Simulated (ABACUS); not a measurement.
NaCl:

```
CELL_PARAMETERS angstrom
0.00000 2.79406 2.79406
2.79406 0.00000 2.79406
2.79406 2.79406 0.00000
ATOMIC_POSITIONS crystal
Cl 0.50000 0.50000 0.50000
Na 0.00000 0.00000 0.00000
```

The cell is a database's computed one.

Base run:

* Program: ABACUS 3.10.1
* Functional: TASK
* Potentials or basis: SG15 ONCV 1.2 PBE
* Cutoff: 1401 eV
* Density cutoff: 5606 eV
* Basis: plane waves
* k mesh: 5 × 5 × 5
* Occupations: fermi-dirac, width 0.05 eV
* Spin: no spin polarisation

Its results: band gap on the k mesh 10.04 eV, direct; pressure -50.2 GPa.

Q: The run is repeated on the same cell with these changes: functional from TASK to revTPSS. What comes out?

A: Band gap on the k mesh 5.55 eV, direct; pressure 1.1 GPa.

Caveats: the potentials were made for another functional, which shifts forces and pressure; the pressure on the cell as given is tens of GPa (some runs).

Cost: two timed runs behind this (inputs of 2 atoms) needed 31 s of wall time each, on 4 MPI ranks of Intel Xeon Platinum 8259CL (Skylake/Cascade Lake) or Intel Xeon Platinum 8375C (Ice Lake). The hosts were shared, so the times are rough.
